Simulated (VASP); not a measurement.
TaAgO3:

```
Ta Ag O
1.0
     2.76405    1.59583    4.57197
    -2.76405    1.59583    4.57197
     0.00000   -3.19165    4.57197
Ta Ag O
2 2 6
Direct
  0.00000 0.00000 0.00000
  0.50000 0.50000 0.50000
  0.24920 0.24920 0.24920
  0.74920 0.74920 0.74920
  0.81080 0.70090 0.24130
  0.24130 0.81080 0.70090
  0.70090 0.24130 0.81080
  0.74130 0.20090 0.31080
  0.20090 0.31080 0.74130
  0.31080 0.74130 0.20090
```

* Program: VASP 6.6.1
* Task: relaxation of cell and atoms
* Functional: LDA
* Potentials or basis: VASP PAW LDA potentials, release 64 (Ta_pv, Ag, O)
* Cutoff: 600 eV
* k mesh: 6 × 6 × 6
* Occupations: gaussian, width 0.03 eV
* Spin: no spin polarisation

At the start: pressure -4.7 GPa; volume 12.10 Å³/atom.

Question: How do energy, volume and symmetry change on relaxing?

Answer: Over 23 steps the energy falls by 28.1 meV/atom and the volume is 11.64 Å³/atom (-3.8 %); space group R-3c (No. 167, to 0.05 Å).

The path:
| step | energy change (eV) | largest force (eV/Å) | pressure (GPa) | volume (Å³) |
| --- | --- | --- | --- | --- |
| 1 | 0.0000 | 0.7757 | -4.69 | 121.00 |
| 2 | -0.1066 | 0.4257 | 6.88 | 114.90 |
| 3 | -0.1342 | 0.5066 | 2.94 | 116.71 |
| 4 | -0.1929 | 0.3333 | -0.18 | 117.91 |
| 5 | -0.1939 | 0.3018 | 0.08 | 117.77 |
| 6 | -0.2175 | 0.2346 | -0.97 | 118.03 |
| 7 | -0.2442 | 0.0856 | -3.75 | 118.78 |
| 8 | -0.2523 | 0.0877 | -3.37 | 118.48 |
| 9 | -0.2692 | 0.1071 | -2.06 | 117.60 |
| 10 | -0.2657 | 0.1937 | 0.76 | 115.85 |
| 11 | -0.2743 | 0.1361 | -0.94 | 116.87 |
| 12 | -0.2743 | 0.1386 | -0.84 | 116.82 |
| 13 | -0.2763 | 0.1175 | -0.58 | 116.72 |
| 14 | -0.2794 | 0.0601 | 0.13 | 116.41 |
| 15 | -0.2795 | 0.0504 | 0.37 | 116.33 |
| 16 | -0.2800 | 0.0372 | 0.11 | 116.43 |
| 17 | -0.2803 | 0.0270 | -0.13 | 116.55 |
| 18 | -0.2804 | 0.0258 | -0.06 | 116.51 |
| 19 | -0.2807 | 0.0242 | 0.12 | 116.38 |
| 20 | -0.2807 | 0.0242 | 0.22 | 116.33 |
| 21 | -0.2808 | 0.0198 | 0.11 | 116.36 |
| 22 | -0.2809 | 0.0135 | -0.04 | 116.41 |
| 23 | -0.2810 | 0.0099 | -0.01 | 116.40 |

Final structure:
```
Ta Ag O
1.0
     2.71019    1.56473    4.57474
    -2.71019    1.56473    4.57474
     0.00000   -3.12946    4.57474
Ta Ag O
2 2 6
Direct
  0.00065 0.00065 0.00065
  0.50065 0.50065 0.50065
  0.25009 0.25009 0.25009
  0.75009 0.75009 0.75009
  0.82570 0.67528 0.25049
  0.25049 0.82570 0.67528
  0.67528 0.25049 0.82570
  0.75049 0.17528 0.32570
  0.17528 0.32570 0.75049
  0.32570 0.75049 0.17528
```

Timing: the LDA cell relaxation behind this (10 atoms in its input) took 11 min of wall time on 4 MPI ranks of Intel Xeon Platinum 8488C (Sapphire Rapids). Command: `mpirun -np 4 vasp_std > vasp.out`. The host was shared with other jobs.
